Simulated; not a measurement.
Wires are cut from relaxed bulk CaF2 (Fm-3m, 13.94 Å³/atom, gap on the mesh 7.14 eV); atoms and period are relaxed, and energies count from that bulk.

Method: DFT PBE, scalar-relativistic, plane waves, PAW.

Cutoff 420 eV, Gaussian smearing of 0.05 eV, energies at zero smearing, symmetry of each start kept, no spin polarisation.

```tsv
start	atoms	k mesh	excess energy (eV per host atom)	line energy (eV/Å)	period (Å)	gap on the mesh (eV)	highest filled level or Fermi level under vacuum (eV)
[001] wire, 9 host atoms a period	9	1×1×6	0.490	0.707	6.229	5.41	7.21
[001] wire, 18 host atoms a period	18	1×1×6	0.402	1.239	5.844	3.58	5.89
```

Each run keeps its start's symmetry and one magnetic start, so lower states can exist.

Cost: 2 runs of about 27 core-minutes in all, on Arm Neoverse V1 (shared hosts).